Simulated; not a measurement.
The system is TiAu.

```
CELL_PARAMETERS angstrom
2.98648 0.00000 0.00000
-1.49324 2.58636 0.00000
0.00000 0.00000 4.55402
ATOMIC_POSITIONS crystal
Au 0.33333 0.66667 0.50000
Ti 0.00000 0.00000 0.00000
```

Measurements of this composition are mostly on another form, of space group No. 51.

Base run:

- Program: an electronic-structure code
- Functional: r2SCAN
- Potentials or basis: all-electron LAPW, scalar-relativistic
- Cutoff: 238 eV
- Density cutoff: 951 eV
- Basis error allowed: 0.001 eV/atom
- k mesh: 10 × 10 × 6
- Occupations: fermi-dirac, width 0.05 eV
- Spin: no spin polarisation

Its results: pressure -3.5 GPa.

Question: The run is repeated on the same cell with these changes: functional from r2SCAN to PBEsol; occupations from fermi-dirac, width 0.05 eV to gaussian, width 0.1 eV. What comes out?

Answer: Pressure -7.3 GPa.

Not every run made on this cell is shown here.

Wall times with 2 atoms in the input: r2SCAN band structure, 14 s on one thread of AMD EPYC 9R45 (Zen 5); PBEsol single point, 34 s on one thread of Arm Neoverse V2. The times give a sense of scale, and aren't a controlled comparison. The hosts were shared, and the program was a development build.
